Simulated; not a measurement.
Crystal: AlRh.

```
Rh Al
1.0
     2.97732    0.00000    0.00000
     0.00000    2.97732    0.00000
     0.00000    0.00000    2.97732
Rh Al
1 1
Direct
  0.50000 0.50000 0.50000
  0.00000 0.00000 0.00000
```

The cell comes from a database or a generator and needn't be the stable form of this composition.

| Property | Result |
| --- | --- |
| Program | unnamed code |
| Task | single point |
| Functional | PBE |
| Potentials or basis | built-in PAW |
| Cutoff | 420 eV (not typed: the program's choice for these potentials) |
| k mesh | 9 × 9 × 9 |
| Occupations | fermi-dirac, width 0.05 eV |
| Spin | no spin polarisation |

On this cell: pressure 4.8 GPa; largest force zero by symmetry; band gap on the k mesh none (metal or under the smearing width).

The same run follows on a disturbed copy (atoms moved at random, drawn with an rms of 0.05 Å):

```
Rh Al
1.0
     2.97732    0.00000    0.00000
     0.00000    2.97732    0.00000
     0.00000    0.00000    2.97732
Rh Al
1 1
Direct
  0.52445 0.52278 0.51101
  0.99278 0.00639 0.00155
```

Question: What does the disturbed cell give?

Answer: The energy (extrapolated to zero smearing) moves by +20.0 meV/atom; pressure 5.7 GPa; largest force 0.736 eV/Å; band gap on the k mesh none (metal or under the smearing width).

Forces on the atoms (eV/Å):
```
Rh  -0.628 -0.332 -0.193
Al   0.628  0.332  0.193
```

Stress tensor (GPa, compression positive):
```
5.51 0.73 0.43
0.73 5.83 0.23
0.43 0.23 5.90
```

Timing: of two timed runs behind this (PBE single point; inputs of 2 atoms), the shorter took 0.52 s of wall time and the longer 5 s, on 2 threads of Arm Neoverse V1. Launch command: `dft run input.yaml --threads 2 --pin off --max-ram 5120MiB --backend cpu --events-out ev --progress --plain --runs-dir out`. The hosts were shared, and the program was a development build.
